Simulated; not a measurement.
Input and command of a calculation (plane waves; scalar-relativistic PAW potentials unless the input names others):

```yaml
crystal:
  lattice:
    - [1.6922732647, 0.9770344249, 8.8144564962]
    - [-1.6922732647, 0.9770344249, 8.8144564962]
    - [0.0, -1.9540688499, 8.8144564962]
  atoms:
    - { symbol: Hf, position: [0.2222796608, 0.2222796608, 0.2222796608] }
    - { symbol: Hf, position: [0.7777203392, 0.7777203392, 0.7777203392] }
    - { symbol: Hf, position: [0.0, 0.0, 0.0] }
    - { symbol: "N", position: [0.6216725705, 0.6216725705, 0.6216725705] }
    - { symbol: "N", position: [0.8676170468, 0.8676170468, 0.8676170468] }
    - { symbol: "N", position: [0.1323829532, 0.1323829532, 0.1323829532] }
    - { symbol: "N", position: [0.3783274295, 0.3783274295, 0.3783274295] }
basis:
  ecutwfc: 420
kpoints:
  mp_grid: { grid: [12, 12, 12] }
hamiltonian:
  xc: pbesol
scf:
  occupations: { method: gaussian, width: 0.05 }
  convergence: { dr2_threshold: 1.0e-16 }
  max_iter: 60
output:
  forces: true
  eigenvalues: true
  stress: true
```

```bash
dft run input.yaml --threads 2 --pin off --max-ram 5120MiB --backend cpu --events-out ev --progress --plain --runs-dir out
```

Abridged log:
```
Basis set: ecut = 420 eV, 1733 PW (Γ), FFT grids on a1−a3, a2−a3, a3, exchange–correlation on 48×48×128 points (8 copies of the dense FFT grid, shifted against one another)
Bands: 59, of which v1, the nominal top of the filled ones, is band 49 counted from 1 (48 counted from 0)
Symmetry: 12 space group operations
k-points: 189 of 1728
SCF iter   1: F=—  HF=-48319.424713 eV  |F-HF|=—  |Δ(HF+E_count)|=         —  Δρ=1.16e-2  dr2=1.48e-1  ethr=1.77e-3  ⟨swp⟩=4.8  Hψ=33645  notcnv=0  defer=131
SCF iter   2: F=—  HF=-48319.393709 eV  |F-HF|=—  |Δ(HF+E_count)|=   3.10e-2  Δρ=2.65e-3  dr2=9.75e-3  ethr=1.51e-4  ⟨swp⟩=2.0  Hψ=17841  notcnv=0  defer=429
SCF iter   3: F=—  HF=-48319.392383 eV  |F-HF|=—  |Δ(HF+E_count)|=   1.33e-3  Δρ=1.40e-3  dr2=2.71e-3  ethr=9.95e-6  ⟨swp⟩=2.0  Hψ=12145  notcnv=0  defer=240
automatic band count: iteration 3 solves 58 bands in place of 59: the levels show a gap, and the empty bands left out lie too high to hold charge; the band table lists the bands solved (type scf.n_extra_bands for more)
SCF iter   4: F=—  HF=-48319.392042 eV  |F-HF|=—  |Δ(HF+E_count)|=   3.41e-4  Δρ=5.20e-4  dr2=2.17e-4  ethr=2.77e-6  ⟨swp⟩=2.0  Hψ=16954  notcnv=0  defer=240
SCF iter   5: F=—  HF=-48319.391962 eV  |F-HF|=—  |Δ(HF+E_count)|=   8.01e-5  Δρ=2.28e-4  dr2=5.20e-5  ethr=2.22e-7  ⟨swp⟩=2.0  Hψ=19937  notcnv=0  defer=240
SCF iter   6: F=—  HF=-48319.391916 eV  |F-HF|=—  |Δ(HF+E_count)|=   4.62e-5  Δρ=8.71e-5  dr2=9.48e-6  ethr=5.30e-8  ⟨swp⟩=2.0  Hψ=19311  notcnv=0  defer=240
SCF iter   7: F=—  HF=-48319.391916 eV  |F-HF|=—  |Δ(HF+E_count)|=   8.26e-8  Δρ=3.00e-5  dr2=7.64e-7  ethr=9.68e-9  ⟨swp⟩=2.0  Hψ=17638  notcnv=0  defer=240
SCF iter   8: F=—  HF=-48319.391915 eV  |F-HF|=—  |Δ(HF+E_count)|=   1.07e-6  Δρ=1.16e-5  dr2=1.14e-7  ethr=7.79e-10  ⟨swp⟩=2.0  Hψ=20119  notcnv=0  defer=240
   ...
SCF iter  13: F=—  HF=-48319.391915 eV  |F-HF|=—  |Δ(HF+E_count)|=  1.46e-11  Δρ=1.11e-7  dr2=1.39e-11  ethr=2.20e-13 (applied; sched 1.00e-12)  ⟨swp⟩=2.0  Hψ=17669  notcnv=0  defer=240
SCF iter  14: F=—  HF=-48319.391915 eV  |F-HF|=—  |Δ(HF+E_count)|=  2.18e-11  Δρ=7.01e-8  dr2=4.47e-12  ethr=1.42e-14 (applied; sched 1.00e-12)  ⟨swp⟩=2.0  Hψ=20004  notcnv=0  defer=240
SCF iter  15: F=—  HF=-48319.391915 eV  |F-HF|=—  |Δ(HF+E_count)|=  1.46e-11  Δρ=3.59e-8  dr2=1.31e-12  ethr=4.56e-15 (applied; sched 1.00e-12)  ⟨swp⟩=2.0  Hψ=19985  notcnv=0  defer=240
SCF iter  16: F=—  HF=-48319.391915 eV  |F-HF|=—  |Δ(HF+E_count)|=  2.91e-11  Δρ=1.26e-8  dr2=1.22e-13  ethr=1.33e-15 (applied; sched 1.00e-12)  ⟨swp⟩=2.0  Hψ=17618  notcnv=0  defer=240
SCF iter  17: F=—  HF=-48319.391915 eV  |F-HF|=—  |Δ(HF+E_count)|=    0.00e0  Δρ=3.48e-9  dr2=1.01e-14  ethr=1.25e-16 (applied; sched 1.00e-12)  ⟨swp⟩=2.0  Hψ=19978  notcnv=0  defer=240
SCF iter  18: F=—  HF=-48319.391915 eV  |F-HF|=—  |Δ(HF+E_count)|=  2.18e-11  Δρ=1.19e-9  dr2=1.13e-15  ethr=1.03e-17 (applied; sched 1.00e-12)  ⟨swp⟩=2.0  Hψ=19853  notcnv=0  defer=240
SCF iter  19: F=—  HF=-48319.391915 eV  |F-HF|=—  |Δ(HF+E_count)|=  7.28e-12  Δρ=5.47e-10  dr2=2.72e-16  ethr=1.15e-18 (applied; sched 1.00e-12)  ⟨swp⟩=2.0  Hψ=20023  notcnv=0  defer=240
SCF iter  20: F=-48319.391915 eV  HF=-48319.391915 eV  |F-HF|=0.00e0  |Δ(HF+E_count)|=  1.46e-11  Δρ=1.76e-10  dr2=2.99e-17  ethr=1.00e-12  ⟨swp⟩=5.0  Hψ=27516  notcnv=0
SCF 1 converged in 20 iterations: F = -48319.391915 eV  dr2 = 2.99e-17
SCF converged after 20 iterations
Free energy (F): -48319.391915 eV
Harris-Foulkes:  -48319.391915 eV  (|F-HF|=0.00e0)
Internal energy: -48319.391915 eV  (E = F + TS)
E sigma→0 (E₀):  -48319.391915 eV
Fermi energy:    18.427614 eV
--- Forces (eV/Å), atoms counted from 1 ---
  atom   1  Hf     0.00000000     0.00000000    -0.01949506
  atom   2  Hf     0.00000000     0.00000000     0.01949506
  atom   3  Hf     0.00000000     0.00000000     0.00000000
  atom   4  N      0.00000000     0.00000000     0.33834871
  atom   5  N      0.00000000     0.00000000    -0.07227910
  atom   6  N      0.00000000     0.00000000     0.07227910
  atom   7  N      0.00000000     0.00000000    -0.33834871
--- Stress (GPa, compression-positive) ---
       -6.977862       0.000000       0.000000
        0.000000      -6.977862       0.000000
        0.000000       0.000000     -15.711811
  P = ⅓ Tr σ = -9.8892 GPa (-98.892 kbar)
```

One setting here is needlessly strict: a threshold far tighter than needed (scf.convergence.dr2_threshold: not typed → 1e-16). It leaves the result as it was and can only cost iterations: the run converged in 20 SCF iterations (reference: 9) with an energy at zero smearing within 0.01 meV/atom of the reference's, pressure -9.89 GPa, largest force 0.338 eV/Å, gap on the mesh 0.95 eV. A reference run from the same start on usual settings converged with pressure -9.89 GPa, largest force 0.338 eV/Å, gap on the mesh 0.95 eV.

Time: 110 s on 2 threads of Intel(R) Xeon(R) Processor @ 2.50GHz (Skylake/Cascade Lake), with other jobs on the host, peak memory 0.89 GiB.